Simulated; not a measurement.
# Point defect: Cr on a Hf site in HfO2

Theory: DFT PBE, scalar-relativistic, plane waves, PAW. (420 eV cutoff, 2×2×2 k-mesh, shifted by half a step, Gaussian smearing of 0.01 eV, collinear spin)

Host crystal, relaxed:

```
Hf O
1.0
     3.60430    0.00000    0.00000
     0.00000    3.60430    0.00000
     0.00000    0.00000    5.26397
Hf O
2 4
Direct
  0.50000 0.50000 0.50000
  0.00000 0.00000 0.00000
  0.00000 0.50000 0.69325
  0.50000 0.00000 0.80675
  0.50000 0.00000 0.30675
  0.00000 0.50000 0.19325
```

Supercell of 48 atoms, rows in host cell vectors: 2 0 -1; 0 2 1; 0 -2 1. Atoms relax at the host's cell, keeping the symmetry that the supercell leaves at the site. The cell is small, so energies carry finite-size errors of tenths of an eV. The host's Kohn–Sham gap is 4.67 eV. Atoms are taken from and returned to the elements' standard states.

Spin-orbit coupling is left out, which matters for the bands and energies of heavy elements.

Defect: Cr on a Hf site at (0.500, 0.500, 0.500) of the host cell.

Question: What is the formation energy of the neutral defect?

Answer: 5.31 eV.

Question: Does the neutral defect carry a moment, and how do its surroundings relax?

Answer: It changes the cell's moment by 2.00 μB. The nearest neighbours before are 4 O at 2.07 Å, 4 O at 2.42 Å; after relaxation the atoms near the site are 4 O at 1.81 Å, 4 O at 2.71 Å; the largest move is 0.32 Å.

Time and hardware: 5 of the runs behind this (inputs of 2 to 48 atoms) needed 16 s to 17 min of wall time each (median 23 s), on 1 to 4 threads of Arm Neoverse V1 (where recorded). Of these: PBE single point, 23 s on 4 threads; PBE relaxation, 17 min on 4 threads. The times give a sense of scale, and aren't a controlled comparison. Some machines were shared, so the times are rough. The program was a development build.
